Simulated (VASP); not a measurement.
A run of VASP 6.6.1 is set up as follows.

INCAR

```
PREC     = Accurate       # precision mode
ENCUT    = 500            # plane-wave cutoff, eV
EDIFF    = 1E-6           # SCF threshold, eV
ISMEAR   = -5             # smearing method
SIGMA    = 0.05           # smearing width, eV
LREAL    = False          # projectors in reciprocal space
LASPH    = True           # aspherical terms in the spheres
NELM     = 80             # most SCF steps
ALGO     = Normal         # electronic algorithm
ISIF     = 2              # what is computed and relaxed
LWAVE    = False          # write WAVECAR
LCHARG   = True           # write CHGCAR
GGA      = PE             # functional
IVDW     = 2              # dispersion correction
LVHAR    = True
```

File KPOINTS:

```
regular mesh
0
Gamma
  8 8 8
```

File POSCAR:

```
InTe
1.0
   -0.0603250000      3.0682700000      3.0495220000
    3.0602440000     -0.0022640000      2.9914620000
    3.1196900000      3.0696550000     -0.0617100000
Te In
1 1
Direct
    0.5000000000      0.5000000000      0.5000000000
    0.0000000000      0.0000000000      0.0000000000
```

Potentials or basis: VASP PAW PBE potentials, release 64 (Te, In).

Command:

```bash
$ cat potpaw_PBE.64/Te/POTCAR potpaw_PBE.64/In/POTCAR > POTCAR
$ mpirun -np 1 vasp_std > vasp.out
```

What does it give for the Hirshfeld charges?

Te -0.12; In +0.12 e.

What does it give for the dispersion energy per atom?

-0.361 eV.

Predict the band gap on the k mesh.

none (metal or under the smearing width).

Predict the pressure.

1.6 GPa.

Stress tensor (GPa, compression positive):
```
0.98 0.00 0.58
0.00 1.68 0.02
0.58 0.02 2.20
```

Caveat: atom-pairwise D2, TS and ULG terms overbind metals; pairwise dispersion overbinds metals, which lowers pressure and volume; tetrahedron occupations give inexact forces and stress in metals. The run has no spin-orbit coupling, so splittings on Te are missing.

The VASP run behind this (2 atoms in its input) took 1.8 min (wall time) on one MPI rank of Intel Xeon Platinum 8488C (Sapphire Rapids). The host was shared with other jobs.
